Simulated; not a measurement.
Crystal: CrClO.

```
Cr Cl O
1.0
     3.19008    0.00000    0.00000
     0.00000    3.86656    0.00000
     0.00000    0.00000    7.95246
Cr Cl O
2 2 2
Direct
  0.50000 0.50000 0.89396
  0.00000 0.00000 0.10604
  0.50000 0.00000 0.31858
  0.00000 0.50000 0.68142
  0.00000 0.50000 0.05218
  0.50000 0.00000 0.94782
```

The cell is a database's computed one.

Base run:

* Program: an electronic-structure code
* Functional: PBEsol
* Potentials or basis: built-in PAW
* Cutoff: 420 eV
* Density cutoff: 1680 eV
* k mesh: 8 × 7 × 4
* Occupations: fermi-dirac, width 0.05 eV
* Spin: collinear spin, ferromagnetic start
* Starting moments: [3.0, 3.0, 0.0, 0.0, 0.0, 0.0] μB
* Hubbard terms: Cr d U = 2 eV

Its results: band gap on the k mesh 1.21 eV, indirect (least direct gap 1.33 eV); pressure -1.1 GPa; net moment 6.00 μB per cell; site moments Cr +2.45; Cl -0.02; O -0.04 μB; largest force 0.122 eV/Å.

Task: The run is repeated on the same cell with these changes: hubbard terms from Cr d U = 2 eV to Cr d U = 5 eV. What comes out?

Result: Band gap on the k mesh 1.80 eV, indirect (least direct gap 1.96 eV); pressure 1.3 GPa; net moment 6.00 μB per cell; site moments Cr +2.53; Cl -0.05; O -0.09 μB; largest force 0.102 eV/Å.

Caveats: the magnetic or orbital state may not be the lowest; this functional lacks dispersion, which binds the layers, so the pressure and a relaxed spacing across them are unreliable; only a ferromagnetic start was run, and an antiferromagnetic order may lie lower in energy; the PAW data sets come from PBE, with cores solved anew for the run's functional, which leaves a small shift of forces and pressure.

A k mesh can miss the band edges.

Not every run made on this cell is shown here.

Of two timed runs behind this (PBEsol+U band structure; inputs of 6 atoms), the shorter took 64 s of wall time and the longer 78 s, on 2 threads of Intel Xeon Platinum 8259CL (Skylake/Cascade Lake). Launch command: `dft run input.yaml --threads 2 --pin off --max-ram 5632MiB --backend cpu --events-out ev --progress --plain --runs-dir out`. The hosts were shared, so the times are rough. The program was a development build.
